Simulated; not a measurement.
How far is PAW off for GdSe?

```yaml
crystal:
  lattice:
    - [0.00000, 2.88550, 2.88550]
    - [2.88550, 0.00000, 2.88550]
    - [2.88550, 2.88550, 0.00000]
  atoms:
    - { symbol: Gd, position: [0.00000, 0.00000, 0.00000] }
    - { symbol: Se, position: [0.50000, 0.50000, 0.50000] }
```

Atoms are numbered in the order listed.

The cell is COD entry 9008640, as deposited and not checked against the literature; nothing was relaxed.

Where the f shell is localised, expect the real compound to differ from this run without U.

Other magnetic orders may lie lower; this is the state that the run reached.

Spin–orbit coupling is left out, though it moves levels of the heavy atoms by tenths of an eV or more.

Methods: DFT, PBE, PAW with the program's default frozen-core files, scalar-relativistic; DFT, PBE, all-electron PAW with datasets made for the crystal, scalar-relativistic; DFT, PBE, all-electron LAPW, scalar-relativistic.

For PAW: a Γ-centred 12×12×12 k mesh, Fermi–Dirac smearing of 0.05 eV, cutoff 420 eV, spin-polarised from start moments Gd1 7 μB. The crystal-made all-electron datasets (AE datasets) take a cutoff of 280 eV at this cell. LAPW targets a basis error of 0.25 meV/atom. The runs share mesh, smearing and spin set-up. Plane-wave (PAW) pressures include the program's estimate of the Pulay term.

Stress and pressure are positive in compression.

Levels count from the Fermi level.

```
                              quantity     PAW  AE datasets    LAPW
                        pressure (GPa)    3.35         3.36    3.37
               moment of the cell (μB)   6.799        6.794   6.794
highest filled spin-up level at Γ (eV)       ?       -0.068  -0.068
highest filled spin-up level at L (eV)  -4.505       -4.503  -4.503
  lowest empty spin-up level at L (eV)   2.316        2.317   2.317
highest filled spin-up level at U (eV)  -0.312       -0.309  -0.308
  lowest empty spin-up level at U (eV)   2.977        2.985   2.985
```

Task: Fill in "PAW" for the row "highest filled spin-up level at Γ (eV)".

Result: -0.073.

Timing: 3 timed runs behind this (inputs of 2 atoms) took 34 s to 2.3 min of wall time each, on one thread of Arm Neoverse V1. Launch command: `dft run input.yaml --threads 1 --pin off --max-ram 3072MiB --backend cpu --events-out ev --progress --plain --runs-dir out`. The hosts were shared with other jobs. The program was a development build.
